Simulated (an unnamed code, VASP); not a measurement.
KHF2 in VASP and in the unnamed code

INCAR

```
SYSTEM = KHF2
PREC = Accurate ; ENCUT = 520
EDIFF = 1E-6 ; ISMEAR = 0
SIGMA = 0.1 ; LREAL = .False.
LASPH = .True. ; NELM = 100
ALGO = Fast ; ISIF = 2
LWAVE = .False. ; LCHARG = .True.
GGA = PE ; LELF = .True.
LVHAR = .True. ; NBANDS = 34
```

Contents of KPOINTS:

```
regular mesh
0
Gamma
  4 4 4
  0 0 0
```

Contents of POSCAR:

```
KHF2
1.0
   -2.8350000000      2.8350000000      3.4050000000
    2.8350000000     -2.8350000000      3.4050000000
    2.8350000000      2.8350000000     -3.4050000000
K H F
2 2 4
Direct
    0.2500000000      0.2500000000      0.0000000000
    0.7500000000      0.7500000000      0.0000000000
    0.5000000000      0.0000000000      0.5000000000
    0.0000000000      0.5000000000      0.5000000000
    0.6408000000      0.1408000000      0.7816000000
    0.1408000000      0.3592000000      0.5000000000
    0.3592000000      0.8592000000      0.2184000000
    0.8592000000      0.6408000000      0.5000000000
```

Input for the unnamed code:

```yaml
crystal:
  lattice:
    - [-2.835, 2.835, 3.405]
    - [2.835, -2.835, 3.405]
    - [2.835, 2.835, -3.405]
  atoms:
    - { symbol: K, position: [0.25, 0.25, 0.0] }
    - { symbol: K, position: [0.75, 0.75, 0.0] }
    - { symbol: H, position: [0.5, 0.0, 0.5] }
    - { symbol: H, position: [0.0, 0.5, 0.5] }
    - { symbol: F, position: [0.6408, 0.1408, 0.7816] }
    - { symbol: F, position: [0.1408, 0.3592, 0.5] }
    - { symbol: F, position: [0.3592, 0.8592, 0.2184] }
    - { symbol: F, position: [0.8592, 0.6408, 0.5] }
basis:
  ecutwfc: 420
kpoints:
  mp_grid: { grid: [4, 4, 4] }
hamiltonian:
  xc: pbe
scf:
  occupations: { method: gaussian, width: 0.1 }
output:
  forces: true
  stress: true
  eigenvalues: true
```

Alike in both runs: task single point; functional PBE; k mesh 4 × 4 × 4; occupations gaussian, width 0.1 eV; no spin polarisation.

|  | VASP | unnamed code |
| --- | --- | --- |
| version | VASP 6.6.1 | unnamed code |
| potentials or method | VASP PAW PBE potentials, release 64 (K_sv, H, F) | scalar-relativistic, plane waves, PAW |
| plane-wave cutoff (eV) | 520 | 420 |
| valence electrons in the cell | 48 | 48 |

The unnamed code gave:

- gap on the k mesh at the Fermi level (eV): 7.12
- least direct gap on the mesh (eV): 7.17
- pressure (GPa): 2.2
- largest component of the traceless stress (GPa): 1.15
- rms of the force components (eV/Å): 0.217

Q: Which values does VASP return?

A: gap on the k mesh at the Fermi level (eV): 7.10; least direct gap on the mesh (eV): 7.15; pressure (GPa): 2.2; largest component of the traceless stress (GPa): 1.33; rms of the force components (eV/Å): 0.246.

Atom by atom the forces differ by 0.029 eV/Å (rms over components). With one functional, cell and mesh, what is left measures potentials, basis and numerics.

A k mesh can miss the band edges. As with any semilocal functional, this PBE gap is likely too small.

How long it took:

- unnamed code: 0.7 s of wall time on 4 threads of an Intel Xeon Platinum 8375C (Ice Lake), started by `dft run input.yaml --threads 4 --pin off --max-ram 9216MiB --backend cpu --events-out ev --progress --plain --runs-dir out`.

Each time is that of a single run on a host shared with other jobs, which can slow it. A time includes anything else that the run computed. The unnamed code was a development build. These times show the scale of the cost.
